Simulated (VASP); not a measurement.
# TlBr: G0W0 on PBE, by tags set and frequency points

TlBr, Pm-3m (no. 221), 2 atoms in the cell. PBE, GW; PAW potentials Tl_d_GW, Br_GW (PBE set).

| Tags set | Frequency points | Quasiparticle gap on the mesh (eV) | Gap of the starting point on the mesh (eV) | Quasiparticle gap at the zone centre (eV) | Starting gap at the zone centre (eV) | Correction of the gap between the band edges on the mesh (eV) | Time (s) |
|---|---|---|---|---|---|---|---|
| NOMEGA = 48, OMEGAMAX left out | 48 | 3.52 | 1.85 | 10.22 | 8.31 | 1.67 | 118 |
| NOMEGA = 48, OMEGAMAX = 30 | 48 | 2.96 | 1.85 | 9.40 | 8.31 | 1.11 | 126 |
| NOMEGA = 96, OMEGAMAX left out | 96 | 3.08 | 1.85 | 9.57 | 8.31 | 1.23 | 128 |
| NOMEGA = 96, OMEGAMAX = 30 | 96 | 2.89 | 1.85 | 9.29 | 8.31 | 1.04 | 156 |
| NOMEGA = 96, OMEGAMAX = 20 | 96 | 2.88 | 1.85 | 9.28 | 8.31 | 1.03 | 108 |
| NOMEGA = 96, OMEGAMAX = 60 | 96 | 2.96 | 1.85 | 9.39 | 8.31 | 1.11 | 116 |
| NOMEGA = 200, OMEGAMAX left out | 200 | 2.92 | 1.85 | 9.34 | 8.31 | 1.07 | 143 |
| NOMEGA = 200, OMEGAMAX = 30 | 200 | 2.87 | 1.85 | 9.27 | 8.31 | 1.02 | 119 |

Limits: spin-orbit coupling is left out, which can change the gap by several tenths of an eV or more with Tl; the gaps are those between levels on the mesh, so a band edge that lies off it isn't seen.

## Input of the first row

INCAR.step1:
```
PREC = Accurate ; ENCUT = 300
ISMEAR = 0 ; SIGMA = 0.05
LASPH = T ; LREAL = F
GGA = PE ; ALGO = Normal
EDIFF = 1E-8 ; NELM = 150
LWAVE = T ; LCHARG = F
KPAR = 4
```

INCAR.step2, as INCAR.step1 but for:
```
- ALGO = Normal
- NELM = 150
+ ALGO = Exact
+ NELM = 1
+ ISTART = 1
+ NBANDS = 224
+ LOPTICS = T
```

INCAR.step3:
```
PREC = Accurate ; ENCUT = 300
ISMEAR = 0 ; SIGMA = 0.05
LASPH = T ; LREAL = F
GGA = PE ; ALGO = EVGW0
NBANDS = 224 ; NBANDSGW = 15
ENCUTGW = 130 ; NOMEGA = 48
PRECFOCK = Fast ; ISTART = 1
LWAVE = F ; LCHARG = F
NELMGW = 1 ; KPAR = 4
```

KPOINTS:
```
k-points
0
Gamma
  4 4 4
```

POSCAR:
```
TlBr
1.0
    3.9800000000      0.0000000000      0.0000000000
    0.0000000000      3.9800000000      0.0000000000
    0.0000000000      0.0000000000      3.9800000000
Tl Br
1 1
Direct
    0.0000000000      0.0000000000      0.0000000000
    0.5000000000      0.5000000000      0.5000000000
```

Commands (each step's output is kept before the next begins):
```
cat potpaw_PBE.64/Tl_d_GW/POTCAR potpaw_PBE.64/Br_GW/POTCAR > POTCAR
cp INCAR.step1 INCAR
mpirun -np 4 vasp_std > vasp.out
cp INCAR.step2 INCAR
mpirun -np 4 vasp_std > vasp.out
cp INCAR.step3 INCAR
mpirun -np 4 vasp_std > vasp.out
```

Changes of the last row against the first:
```
(step 3)
- NOMEGA = 48
+ NOMEGA = 200
+ OMEGAMAX = 30
```

VASP 6.6.1 took 118 s on 4 cores (Intel Xeon Platinum 8375C @ 2.90GHz (Ice Lake)), a shared host.
